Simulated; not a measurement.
# Searching the electronic states of CuSe2

How much does the result for CuSe2 depend on the starting moments? The same cell is run from several starts. We look at CuSe₂: its experimental structure (space group Pnnm), with 6 atoms per cell. Source: COD entry 4105298; the sample's temperature and pressure aren't taken into account.

Program: an electronic-structure code. Level of theory: DFT PBE+U, PAW, plane waves, scalar-relativistic; U − J = 3.3 eV on Cu d. These are calculated values, not measurements.

## (1) The system as given

Symmetry: Pnnm, No. 58, orthorhombic system. Conventional cell: a = 5.025 Å, b = 6.194 Å, c = 3.745 Å, α = 90.00°, β = 90.00°, γ = 90.00°. Around Cu (site symmetry 2/m) lie 6 Se at 2.56 Å. Around Se (site symmetry m) lie 1 Se at 2.33 Å and 3 Cu at 2.56 Å.

Coordinates:

```xyz
6
Lattice="5.0252 0.0000 0.0000 0.0000 6.1941 0.0000 0.0000 0.0000 3.7447" Properties=species:S:1:pos:R:3 pbc="T T T"
Cu    0.0000    0.0000    0.0000
Cu    2.5126    3.0970    1.8723
Se    4.1031    3.8100    0.0000
Se    0.9221    2.3841    0.0000
Se    1.5905    5.4812    1.8723
Se    3.4347    0.7129    1.8723
```

In tables a label like Se6 counts atoms in the order of input.yaml; a structure file may count by element.

First come: parallel moments, plain SCF; opposed moments +-, plain SCF; no spin polarisation; spin on, no moments given (the program may seed its own), plain SCF. What is tried next depends on their ends.

“Plain SCF” means no search for lower states. 

Moments by site are taken inside atomic spheres; the rest lies between them.

## (2) Parallel moments, plain SCF

The input, input.yaml:

```yaml
crystal:
  lattice:
    - [5.0252, 0.0, 0.0]
    - [0.0, 6.1941, 0.0]
    - [0.0, 0.0, 3.7447]
  atoms:
    - { symbol: Cu, position: [0.0, 0.0, 0.0], spin: 1.0 }
    - { symbol: Cu, position: [0.5, 0.5, 0.5], spin: 1.0 }
    - { symbol: Se, position: [0.8165, 0.6151, 0.0] }
    - { symbol: Se, position: [0.1835, 0.3849, 0.0] }
    - { symbol: Se, position: [0.3165, 0.8849, 0.5] }
    - { symbol: Se, position: [0.6835, 0.1151, 0.5] }
magnetization:
  spin_polarized: true
hamiltonian:
  xc: pbe
  pseudopotentials: { kind: paw }
  hubbard: { sites: [{ species: Cu, l: d, u_eff: 3.3 }] }
basis:
  ecutwfc: 420
kpoints:
  mp_grid: { grid: [4, 3, 5] }
scf:
  occupations: { method: gaussian, width: 0.05 }
  lower_state_search: "off"
output:
  forces: true
  stress: true
```

Log (excerpt; [...] marks lines left out):

```text
Cu: projections on atomic orbitals take those of the free atom [Ne] 3s2 3p6 3d10 4s1, of charge +0.00 (hamiltonian.pseudopotentials.projection_atoms); the dataset's partial waves leave at most 2.0e-6 of an orbital's norm unspanned inside its sphere
Se: projections on atomic orbitals take those of the free atom [Ar] 3d10 4s2 4p4, of charge +0.00 (hamiltonian.pseudopotentials.projection_atoms); the dataset's partial waves leave at most 2.3e-6 of an orbital's norm unspanned inside its sphere
[...]
Pseudopotentials: kind: paw
Pseudopotential: Cu, paw, valence charge 19, recommended cutoff 420 eV (normal), Cu.paw
Pseudopotential: Se, paw, valence charge 16, recommended cutoff 420 eV (normal), Se.paw
Functional definition: PBE
[...]
Crystal: 6 atoms, lattice volume = 116.560 Å³
Basis set: ecut = 420 eV, 2285 PW (Γ), exchange–correlation on 72×90×54 points (8 copies of the dense FFT grid, shifted against one another)
Bands: 63, of which v1, the nominal top of the filled ones, is band 51 counted from 1 (50 counted from 0)
Symmetry: 8 space group operations
Space group: Pnnm (ITA 58), of the structure as read, at distance tolerance 4.9e-5 Å
Magnetic group: BNS 58.393 (UNI 491), of the structure as read, at distance tolerance 4.9e-5 Å
k-points: 18 of 60
[...]
Starting moments: Σ|m| = 2 μB on 2 of 6 sites
[...]
SCF iter   1: F=—  HF=-35126.214632 eV  |F-HF|=—  |Δ(HF+E_count)|=         —  Δρ=5.92e-2 (↑5.92e-2 ↓5.23e-2)  dr2=1.48e0  dr2_m=3.02e0  M=0.507 μB ∫|m|=0.552 μB  β_m=0.30  ethr=1.44e-3  ⟨swp⟩=1.6  Hψ=10228  notcnv=0
[...]
WARN: the starting moments were not kept: the SCF closed with an absolute magnetisation of 5.8e-5 μB, where they sum to 2 μB in size (2 sites). That is at most 0.1 of that sum. Measured as dr2_m measures the in/out step, that magnetisation stands 5.1e-10 eV from none, at or under the [...]
the last iteration of the SCF fills more bands at one k-point than at another: 49 at σ=↑ k=0 and 52 at σ=↑ k=2; 49 at σ=↓ k=0 and 52 at σ=↓ k=2 (a band counts as filled where it holds over half of its capacity, the bands of one level by their mean; [...]
SCF converged after 18 iterations
Magnetization: -0.0001 μB (51.0000 up, 51.0000 down)
Absolute magnetization: 0.0001 μB (∫|ρ↑−ρ↓|, with the PAW one-centre terms)
Spin contamination: 0.0000 ħ² per cell (⟨S²⟩ above its minimum at these occupations)
Per-site moments (μB) at R_I (Å): [(-7.498308326405212e-6, 1.0544430499265052), (-7.498308325862308e-6, 1.0544430499265052), (-5.709079007315906e-6, 0.9616109478109652), (-5.7090790072088545e-6, 0.9616109478109652), (-5.709079007207857e-6, 0.9616109478109652), (-5.70907900727388e-6, [...]
Free energy (F): -35126.253412 eV
[...]
E sigma→0 (E₀):  -35126.249886 eV
Entropy (-TS):   -0.007054 eV (-1.176 meV/atom)
Fermi energy:    10.671284 eV
[...]
--- Forces (eV/Å), atoms counted from 1 ---
  atom   1  Cu    -0.00000000    -0.00000000     0.00000000
  atom   2  Cu     0.00000000     0.00000000     0.00000000
  atom   3  Se    -0.22980748     0.15922832     0.00000000
  atom   4  Se     0.22980748    -0.15922832     0.00000000
  atom   5  Se    -0.22980748    -0.15922832     0.00000000
  atom   6  Se     0.22980748     0.15922832     0.00000000
[...]
--- Stress (GPa, compression-positive) ---
        3.363438       0.000000       0.000000
        0.000000       2.915528       0.000000
        0.000000       0.000000       2.388197
  P = ⅓ Tr σ = 2.8891 GPa (28.891 kbar)
Occupation matrices written to <dir>
```

It took 11 s on 2 threads of an x86-64 CPU, shared host; peak memory 0.63 GiB.

Result: non-magnetic, no gap on the k-mesh.

## (3) Opposed moments +-, plain SCF

input.yaml: that of step 2 with these lines changed.

```diff
@@ -7,3 +7,3 @@
     - { symbol: Cu, position: [0.0, 0.0, 0.0], spin: 1.0 }
-    - { symbol: Cu, position: [0.5, 0.5, 0.5], spin: 1.0 }
+    - { symbol: Cu, position: [0.5, 0.5, 0.5], spin: -1.0 }
     - { symbol: Se, position: [0.8165, 0.6151, 0.0] }
```

Log (excerpt; [...] marks lines left out):

```text
[... 14 lines as in an earlier run ...]
Symmetry: 4 space group operations
Space group: P2/m (ITA 10), of the structure as read, at distance tolerance 4.9e-5 Å
Magnetic group: BNS 58.397 (UNI 495), of the structure as read, at distance tolerance 4.9e-5 Å
k-points: 21 of 60
[... 6 lines as in an earlier run ...]
Starting moments: Σ|m| = 2 μB on 2 of 6 sites
Starting magnetic order: altermagnet, d-wave, planar spin-momentum locking; spin-degenerate planes through Γ normal to [0 1 0], [1 0 0] of the run's lattice
[... 2 lines as in an earlier run ...]
[...]
SCF iter   1: F=—  HF=-35126.200234 eV  |F-HF|=—  |Δ(HF+E_count)|=         —  Δρ=5.72e-2 (↑5.72e-2 ↓5.72e-2)  dr2=1.49e0  dr2_m=3.18e0  M=-0.000 μB ∫|m|=0.353 μB  β_m=0.30  ethr=1.45e-3  ⟨swp⟩=1.6  Hψ=11909  notcnv=0
[...]
[... 1 line as in an earlier run ...]
[...]
spin-set hold released at iteration 7 (site moments contracting): the magnetisation degrees of freedom join the quasi-Newton model from the next iteration; the mixer history was flushed
[...]
WARN: the starting moments were not kept: the SCF closed with an absolute magnetisation of 6.7e-6 μB, where they sum to 2 μB in size (2 sites). That is at most 0.1 of that sum. Measured as dr2_m measures the in/out step, that magnetisation stands 3.9e-12 eV from none, at or under the [...]
[... 1 line as in an earlier run ...]
[...]
SCF converged after 19 iterations
Magnetization: 0.0000 μB (51.0000 up, 51.0000 down)
Absolute magnetization: 0.0000 μB (∫|ρ↑−ρ↓|, with the PAW one-centre terms)
Spin contamination: 0.0000 ħ² per cell (⟨S²⟩ above its minimum at these occupations)
Per-site moments (μB) at R_I (Å): [(-3.0764336923712016e-7, 1.0544430499265052), (3.975352157563243e-7, 1.0544430499265052), (-2.990698836508313e-7, 0.9616109478109652), (-2.990698838712506e-7, 0.9616109478109652), (3.6646405748493553e-7, 0.9616109478109652), (3.6646405736195895e-7, [...]
Free energy (F): -35126.253412 eV
[...]
E sigma→0 (E₀):  -35126.249886 eV
Entropy (-TS):   -0.007054 eV (-1.176 meV/atom)
Fermi energy:    10.671283 eV
[... 30 lines left out: energy terms, forces, stress ...]
Occupation matrices written to <dir>
```

It took 13 s on 2 threads of an x86-64 CPU, shared host; peak memory 0.67 GiB.

Nothing new: the 19 iterations lead to the state found in step 2 (non-magnetic).

## (4) No spin polarisation

input.yaml: that of step 3 with these lines changed.

```diff
@@ -6,4 +6,4 @@
   atoms:
-    - { symbol: Cu, position: [0.0, 0.0, 0.0], spin: 1.0 }
-    - { symbol: Cu, position: [0.5, 0.5, 0.5], spin: -1.0 }
+    - { symbol: Cu, position: [0.0, 0.0, 0.0] }
+    - { symbol: Cu, position: [0.5, 0.5, 0.5] }
     - { symbol: Se, position: [0.8165, 0.6151, 0.0] }
@@ -12,4 +12,2 @@
     - { symbol: Se, position: [0.6835, 0.1151, 0.5] }
-magnetization:
-  spin_polarized: true
 hamiltonian:
```

Log (excerpt; [...] marks lines left out):

```text
[... 13 lines as in an earlier run ...]
Bands: 58, of which v1, the nominal top of the filled ones, is band 51 counted from 1 (50 counted from 0)
[... 8 lines as in an earlier run ...]
[...]
[... 2 lines as in an earlier run ...]
SCF iter   1: F=—  HF=-35128.121013 eV  |F-HF|=—  |Δ(HF+E_count)|=         —  Δρ=7.31e-2  dr2=7.40e0  ethr=3.10e-3  ⟨swp⟩=5.8  Hψ=3445  notcnv=0
[...]
SCF iter  11: F=-35126.253412 eV  HF=-35126.253412 eV  |F-HF|=1.62e-8  |Δ(HF+E_count)|=   4.02e-7  Δρ=5.51e-6  dr2=4.49e-8  ethr=9.80e-11  ⟨swp⟩=4.0  Hψ=4284  notcnv=0
the last iteration of the SCF fills more bands at one k-point than at another: 49 at k=0 and 52 at k=2 (a band counts as filled where it holds over half of its capacity, the bands of one level by their mean; [...]
SCF converged after 11 iterations
Free energy (F): -35126.253412 eV
[...]
E sigma→0 (E₀):  -35126.249885 eV
Entropy (-TS):   -0.007054 eV (-1.176 meV/atom)
Fermi energy:    10.671339 eV
[... 30 lines left out: energy terms, forces, stress ...]
Occupation matrices written to <dir>
```

Wall time 4 s (2 threads of an x86-64 CPU, shared host); peak memory 0.54 GiB.

This is the state of step 2 again (non-magnetic), after 11 iterations.

## (5) Spin on, no moments given (the program may seed its own), plain SCF

input.yaml: that of step 4 with these lines changed.

```diff
@@ -26 +26,3 @@
   stress: true
+magnetization:
+  spin_polarized: true
```

Log (excerpt; [...] marks lines left out):

```text
[... 13 lines as in an earlier run ...]
Bands: 62, of which v1, the nominal top of the filled ones, is band 51 counted from 1 (50 counted from 0)
[... 11 lines as in an earlier run ...]
SCF iter   1: F=—  HF=-35128.126184 eV  |F-HF|=—  |Δ(HF+E_count)|=         —  Δρ=3.66e-2 (↑3.66e-2 ↓3.66e-2)  dr2=7.42e0  dr2_m=0.00e0  M=0.000 μB ∫|m|=0.000 μB  β_m=0.30  ethr=3.10e-3  ⟨swp⟩=5.3  Hψ=3665  notcnv=0  defer=7
[...]
[... 1 line as in an earlier run ...]
[...]
SCF iter  17: F=-35126.253412 eV  HF=-35126.253412 eV  |F-HF|=1.94e-9  |Δ(HF+E_count)|=   5.33e-8  Δρ=8.05e-7 (↑8.05e-7 ↓8.05e-7)  dr2=7.52e-9  dr2_m=0.00e0  M=0.000 μB ∫|m|=0.000 μB  ethr=9.80e-11  ⟨swp⟩=3.0  Hψ=2995  notcnv=0
[... 1 line as in an earlier run ...]
[...]
SCF converged after 17 iterations
Magnetization: 0.0000 μB (51.0000 up, 51.0000 down)
Absolute magnetization: 0.0000 μB (∫|ρ↑−ρ↓|)
Spin contamination: 0.0000 ħ² per cell (⟨S²⟩ above its minimum at these occupations)
Per-site moments (μB) at R_I (Å): [(0.0, 1.0544430499265052), (0.0, 1.0544430499265052), (0.0, 0.9616109478109652), (0.0, 0.9616109478109652), (0.0, 0.9616109478109652), (0.0, 0.9616109478109652)]
Free energy (F): -35126.253412 eV
[...]
E sigma→0 (E₀):  -35126.249886 eV
Entropy (-TS):   -0.007054 eV (-1.176 meV/atom)
Fermi energy:    10.671273 eV
[... 30 lines left out: energy terms, forces, stress ...]
Occupation matrices written to <dir>
```

It took 6.8 s on 2 threads of an x86-64 CPU, shared host; peak memory 0.62 GiB.

The run ends in the same state as step 2 (non-magnetic); it took 17 iterations.

## (6) Parallel moments scaled by 1.5, plain SCF

input.yaml: that of step 5 with these lines changed.

```diff
@@ -6,4 +6,4 @@
   atoms:
-    - { symbol: Cu, position: [0.0, 0.0, 0.0] }
-    - { symbol: Cu, position: [0.5, 0.5, 0.5] }
+    - { symbol: Cu, position: [0.0, 0.0, 0.0], spin: 1.5 }
+    - { symbol: Cu, position: [0.5, 0.5, 0.5], spin: 1.5 }
     - { symbol: Se, position: [0.8165, 0.6151, 0.0] }
@@ -12,2 +12,4 @@
     - { symbol: Se, position: [0.6835, 0.1151, 0.5] }
+magnetization:
+  spin_polarized: true
 hamiltonian:
@@ -26,3 +28 @@
   stress: true
-magnetization:
-  spin_polarized: true
```

Log (excerpt; [...] marks lines left out):

```text
[... 24 lines as in an earlier run ...]
Starting moments: Σ|m| = 3 μB on 2 of 6 sites
[... 2 lines as in an earlier run ...]
[...]
SCF iter   1: F=—  HF=-35125.570103 eV  |F-HF|=—  |Δ(HF+E_count)|=         —  Δρ=8.78e-2 (↑8.78e-2 ↓7.72e-2)  dr2=1.44e0  dr2_m=6.97e0  M=0.567 μB ∫|m|=0.657 μB  β_m=0.30  ethr=1.40e-3  ⟨swp⟩=1.6  Hψ=10208  notcnv=0
[...]
[... 1 line as in an earlier run ...]
[...]
spin-set hold released at iteration 7 (site moments contracting): the magnetisation degrees of freedom join the quasi-Newton model from the next iteration; the mixer history was flushed
[...]
SCF iter  18: F=-35126.253412 eV  HF=-35126.253412 eV  |F-HF|=1.02e-10  |Δ(HF+E_count)|=   2.70e-9  Δρ=3.25e-7 (↑3.22e-7 ↓3.25e-7)  dr2=5.39e-10  dr2_m=4.29e-11  M=-0.000 μB ∫|m|=0.000 μB  ethr=8.99e-12  ⟨swp⟩=1.5  Hψ=5416  notcnv=0
WARN: the starting moments were not kept: the SCF closed with an absolute magnetisation of 5.7e-5 μB, where they sum to 3 μB in size (2 sites). That is at most 0.1 of that sum. Measured as dr2_m measures the in/out step, that magnetisation stands 4.8e-10 eV from none, at or under the [...]
[... 1 line as in an earlier run ...]
[...]
SCF converged after 18 iterations
Magnetization: -0.0001 μB (51.0000 up, 51.0000 down)
Absolute magnetization: 0.0001 μB (∫|ρ↑−ρ↓|, with the PAW one-centre terms)
Spin contamination: 0.0000 ħ² per cell (⟨S²⟩ above its minimum at these occupations)
Per-site moments (μB) at R_I (Å): [(-7.256289366472309e-6, 1.0544430499265052), (-7.256289366379743e-6, 1.0544430499265052), (-5.588280540848051e-6, 0.9616109478109652), (-5.588280540807204e-6, 0.9616109478109652), (-5.588280540856833e-6, 0.9616109478109652), (-5.588280540797457e-6, [...]
Free energy (F): -35126.253412 eV
[...]
E sigma→0 (E₀):  -35126.249886 eV
Entropy (-TS):   -0.007054 eV (-1.176 meV/atom)
Fermi energy:    10.671285 eV
[... 30 lines left out: energy terms, forces, stress ...]
Occupation matrices written to <dir>
```

It took 11 s on 2 threads of an x86-64 CPU, shared host; peak memory 0.63 GiB.

Nothing new: the 18 iterations lead to the state found in step 2 (non-magnetic).

## (7) The runs side by side

| step | iterations | state | moments of Cu1 Cu2 (μB) | total (μB) | gap (eV) | pressure (GPa) | above lowest (meV/atom) |
| --- | --- | --- | --- | --- | --- | --- | --- |
| 2 | 18 | 1 | 0.00 0.00 | 0.00 | none | 2.9 | 0.0 |
| 3 | 19 | 1 | 0.00 0.00 | 0.00 | none | 2.9 | 0.0 |
| 4 | 11 | 1 | 0.00 0.00 | 0.00 | none | 2.9 | 0.0 |
| 5 | 17 | 1 | 0.00 0.00 | 0.00 | none | 2.9 | 0.0 |
| 6 | 18 | 1 | 0.00 0.00 | 0.00 | none | 2.9 | 0.0 |

States are numbered from the lowest. Starts by step: 2 parallel moments, plain SCF; 3 opposed moments +-, plain SCF; 4 no spin polarisation; 5 spin on, no moments given (the program may seed its own), plain SCF; 6 parallel moments scaled by 1.5, plain SCF.

The 5 runs of this session took 46 s in all, from 4 s to 13 s each.

Decimal logarithm of the largest residual (eV) by iteration, counted through all cycles of a run:

| iteration | step 2 | step 3 | step 4 | step 5 | step 6 |
| --- | --- | --- | --- | --- | --- |
| 1 | 0.5 | 0.5 | 0.9 | 0.9 | 0.8 |
| 2 | 0.2 | 0.2 | 0.2 | 0.3 | 0.6 |
| 3 | -0.1 | 0.0 | 0.0 | -0.1 | 0.3 |
| 4 | -0.3 | -0.3 | -0.7 | 0.0 | 0.1 |
| 5 | -0.5 | -0.5 | -1.6 | -0.3 | -0.2 |
| 6 | -0.8 | -0.8 | -1.9 | -0.8 | -0.4 |
| 8 | -1.2 | -1.2 | -4.0 | -2.5 | -0.9 |
| 9 | -2.2 | -2.3 | -4.9 | -2.8 | -2.5 |
| 11 | -3.9 | -4.0 | -7.3 | -4.1 | -3.7 |
| 12 | -4.5 | -5.3 | - | -3.9 | -4.4 |
| 14 | -6.0 | -4.9 | - | -5.5 | -5.9 |
| 16 | -7.2 | -7.9 | - | -6.8 | -7.2 |
| 17 | -8.1 | -8.6 | - | -8.1 | -8.0 |
| 19 | - | -10.5 | - | - | - |

## (8) Outcome

```
         quantity                    value
  distinct states  1 from 5 converged runs
     lowest state             non-magnetic
     total moment         0.00 μB per cell
gap on the k-mesh                     none
         pressure                  2.9 GPa
    largest force               0.280 eV/Å
```

What this shows: Distinct end states: 1, from 5 converged runs. Spin polarisation gains nothing here: every starting moment dies out. The search isn't exhaustive: larger magnetic cells and non-collinear orders weren't tried.
